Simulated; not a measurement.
**What moves the gap on the k mesh of CuCl?**

```yaml
crystal:
  lattice:
    - [0.00000, 2.71010, 2.71010]
    - [2.71010, 0.00000, 2.71010]
    - [2.71010, 2.71010, 0.00000]
  atoms:
    - { symbol: Cu, position: [0.00000, 0.00000, 0.00000] }
    - { symbol: Cl, position: [0.75000, 0.75000, 0.75000] }
```

Atom numbers follow the list: Cu1, Cl2.

The cell is COD entry 9013925, as deposited and not checked against the literature; nothing was relaxed.

The calculation used DFT, PBE, all-electron LAPW, scalar-relativistic.

Numerical set-up: a Γ-centred 13×13×13 k mesh, Fermi–Dirac smearing of 0.05 eV, basis error target 0.25 meV/atom, no spin polarisation.

Semilocal functionals give too small gaps.

In this reference run the gap on the k mesh is 0.53 eV. Each change below is made alone, on the same k mesh, with fractional coordinates held unless an atom is moved; x, y and z are the Cartesian axes.

Q: Order the changes by the shift of the gap on the k mesh, most negative first.
A. volume scaled by 0.9405
B. functional lda
C. volume scaled by 1.03
D. volume scaled by 1.06
E. z strained by -1 % at fixed volume
F. no relativity

A: B (-0.14 eV), D (-0.10 eV), C (-0.05 eV), E (-0.01 eV), A (+0.12 eV), F (+0.32 eV).

Timing: 7 timed runs behind this (inputs of 2 atoms) took 20 s to 1.8 min of wall time each (median 41 s), on one thread of Intel Xeon 6975P-C (Granite Rapids), where recorded. Launch command of the longest: `dft run input.yaml --threads 1 --pin off --max-ram 2048MiB --backend cpu --events-out ev --progress --plain --runs-dir out`. Some hosts were shared with other jobs. The program was a development build.
